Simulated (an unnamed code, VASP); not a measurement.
Given: the input of a run of the unnamed code on ZrS.

File input.yaml:

```yaml
crystal:
  lattice:
    - [0.0, 2.625, 2.625]
    - [2.625, 0.0, 2.625]
    - [2.625, 2.625, 0.0]
  atoms:
    - { symbol: Zr, position: [0.0, 0.0, 0.0] }
    - { symbol: S, position: [0.5, 0.5, 0.5] }
hamiltonian:
  xc: pbe
  pseudopotentials: { kind: paw }
kpoints:
  mp_grid: { grid: [9, 9, 9] }
scf:
  occupations: { method: fermi_dirac, width: 0.05 }
output:
  forces: true
  stress: true
  eigenvalues: true
relax:
  f_tol: 0.01
  max_steps: 40
  cell: { stress_tol: 0.05 }
```

Potentials or basis: unnamed-code PAW.

Command:

```sh
$ dft run input.yaml --threads 2 --pin off --max-ram 5632MiB --backend cpu --events-out ev --progress --plain --runs-dir out
```

**Question.** Set up the same calculation for VASP 6.6.1. Potentials there: VASP PAW PBE potentials, release 64 (Zr_sv, S).

**Answer.** As run (the cutoff follows the program's own potentials):

Contents of INCAR:

```
PREC = Accurate
ENCUT = 600
EDIFF = 1E-7
ISMEAR = -1
SIGMA = 0.05
LREAL = F
LASPH = T
NELM = 60
ALGO = Fast
ISIF = 3
LWAVE = F
LCHARG = F
GGA = PE
IBRION = 2
NSW = 40
EDIFFG = -0.01
```

File KPOINTS:

```
regular mesh
0
Gamma
  9 9 9
```

The input POSCAR:

```
ZrS
1.0
    0.0000000000      2.6250000000      2.6250000000
    2.6250000000      0.0000000000      2.6250000000
    2.6250000000      2.6250000000      0.0000000000
Zr S
1 1
Direct
    0.0000000000      0.0000000000      0.0000000000
    0.5000000000      0.5000000000      0.5000000000
```

Potentials or basis: VASP PAW PBE potentials, release 64 (Zr_sv, S).

Run with:

```console
$ cat potpaw_PBE.64/Zr_sv/POTCAR potpaw_PBE.64/S/POTCAR > POTCAR
$ mpirun -np 1 vasp_std > vasp.out
```

Both were run:

|  | VASP | unnamed code | unnamed code less VASP |
| --- | --- | --- | --- |
| gap on the k mesh at the Fermi level, each at its own relaxed structure (eV) | none | none | - |
| relaxed volume (Å³/atom) | 17.87 | 17.86 | -0.006 |
| relaxed cell length with the largest relative difference (Å) | 3.697 | 3.697 | -0.0004 |
| energy change over the relaxation (meV/atom) | -1 | -1 | -0.1 |

A gap of «none» marks a metal or a gap that the smearing closes.

Caveats: the bands computed are all filled at some k points, so no gap is given (VASP); the plane-wave basis is chosen anew once the cell has moved, so the energies of steps on either side of that aren't comparable (unnamed code).

How long it took:

- unnamed code: 2.6 s of wall time on 2 threads of an Arm Neoverse V2, started by `dft run input.yaml --threads 2 --pin off --max-ram 5632MiB --backend cpu --events-out ev --progress --plain --runs-dir out`.

Each run was timed once on a shared host, so it is rough. The unnamed code's time covers its whole relaxation, of 4 steps. The unnamed code was a development build.
